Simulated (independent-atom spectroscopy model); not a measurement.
EuCr₂As₂: ion backscattering

Material: EuCr₂As₂, density 6.953 g/cm³ (from a DFT-relaxed cell). Simulated ion backscattering from a thin film (Rutherford cross sections with L'Ecuyer screening, mean atomic weights, no energy loss or resonances); ideal resolution, and atoms about as light as the ion give no peak.

Conditions: 2 MeV ⁴He ions, scattering angle 120°.

```
energy (keV)  assignment  relative intensity  kinematic factor  cross section (b/sr)
        1587          Cr                29.1            0.7934                  1.31
        1704          As                55.1            0.8518                  2.49
        1848          Eu               100.0            0.9240                  9.02
```
